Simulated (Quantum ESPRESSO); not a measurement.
A calculation with Quantum ESPRESSO 7.5 of InTe (native input, structure typed inline):

pw.in

```
&CONTROL
  calculation = 'scf'
  prefix = 'pwscf'
  outdir = './tmp'
  pseudo_dir = './pseudo'
  tprnfor = .true.
  tstress = .true.
  disk_io = 'low'
/
&SYSTEM
  ibrav = 0
  nat = 2
  ntyp = 2
  ecutwfc = 55
  ecutrho = 440
  nbnd = 16
  occupations = 'smearing'
  smearing = 'fd'
  degauss = 0.00367493
/
&ELECTRONS
  conv_thr = 4d-10
  electron_maxstep = 120
  mixing_beta = 0.5
/
ATOMIC_SPECIES
Te   127.6000 Te_pbe_v1.uspp.F.UPF
In   114.8180 In.pbe-dn-rrkjus_psl.0.2.2.UPF
CELL_PARAMETERS angstrom
   0.0000000000    3.0800000000    3.0800000000
   3.0800000000    0.0000000000    3.0800000000
   3.0800000000    3.0800000000    0.0000000000
ATOMIC_POSITIONS crystal
Te     0.5000000000    0.5000000000    0.5000000000
In     0.0000000000    0.0000000000    0.0000000000
K_POINTS automatic
8 8 8 0 0 0
```

Contents of pp_density.in:

```
&INPUTPP
  prefix = 'pwscf'
  outdir = './tmp'
  filplot = 'density.dat'
  plot_num = 0
/
&PLOT
  nfile = 1
  filepp(1) = 'density.dat'
  iflag = 3
  output_format = 6
  fileout = 'density.cube'
/
```

The input pp_potential.in:

```
&INPUTPP
  prefix = 'pwscf'
  outdir = './tmp'
  filplot = 'potential.dat'
  plot_num = 11
/
&PLOT
  nfile = 1
  filepp(1) = 'potential.dat'
  iflag = 3
  output_format = 6
  fileout = 'potential.cube'
/
```

Potentials or basis: SSSP 1.3 efficiency PBE.

Launch:

```bash
$ OMP_NUM_THREADS=1 pw.x -in pw.in > pw.out
$ OMP_NUM_THREADS=1 pp.x -in pp_density.in > pp_density.out
$ OMP_NUM_THREADS=1 pp.x -in pp_potential.in > pp_potential.out
```

**Question.** Write the same calculation in another form: ASE script, structure from a POSCAR.

**Answer.** As run:

run.py

```python
import numpy as np
from ase.calculators.espresso import Espresso, EspressoProfile
from ase.io import read

atoms = read('POSCAR')

input_data = {
    'control': {'calculation': 'scf', 'prefix': 'pwscf', 'outdir': './tmp', 'tprnfor': True, 'tstress': True, 'disk_io': 'nowf'},
    'system': {'ecutwfc': 55.0, 'ecutrho': 440.0, 'nbnd': 16, 'occupations': 'smearing', 'smearing': 'fd', 'degauss': 0.00367493},
    'electrons': {'conv_thr': 4e-10, 'electron_maxstep': 120, 'mixing_beta': 0.5},
}
pseudopotentials = {'In': 'In.pbe-dn-rrkjus_psl.0.2.2.UPF', 'Te': 'Te_pbe_v1.uspp.F.UPF'}
profile = EspressoProfile(command='pw.x', pseudo_dir='pseudo')
dft = Espresso(profile=profile, input_data=input_data, pseudopotentials=pseudopotentials, kpts=(8, 8, 8), koffset=(0, 0, 0))
atoms.calc = dft

print(f'energy {atoms.get_potential_energy():.8f} eV')
print('forces (eV/A)')
print(np.round(atoms.get_forces(), 6))
print('stress (eV/A^3, Voigt)')
print(np.round(atoms.get_stress(), 8))
print(f'Fermi level {dft.get_fermi_level():.4f} eV')
```

File POSCAR:

```
InTe
1.0
    0.0000000000      3.0800000000      3.0800000000
    3.0800000000      0.0000000000      3.0800000000
    3.0800000000      3.0800000000      0.0000000000
Te In
1 1
Direct
    0.5000000000      0.5000000000      0.5000000000
    0.0000000000      0.0000000000      0.0000000000
```

Potentials or basis: SSSP 1.3 efficiency PBE.

Launch:

```sh
$ OMP_NUM_THREADS=1 python run.py
```

Both were run:

|  | native input, structure typed inline | ASE script, structure from a POSCAR |
| --- | --- | --- |
| Pressure | 2.9 GPa | 2.9 GPa |
| Band gap on the k mesh | none (metal or under the smearing width) | none (metal or under the smearing width) |

Keys that steer only the numerical path or the files written may differ.

Run times: of two timed runs behind this (PBE single point; inputs of 2 atoms), the shorter took 39 s of wall time and the longer 42 s, on one thread of Intel Xeon Platinum 8375C (Ice Lake). The hosts were shared, so the times are rough.
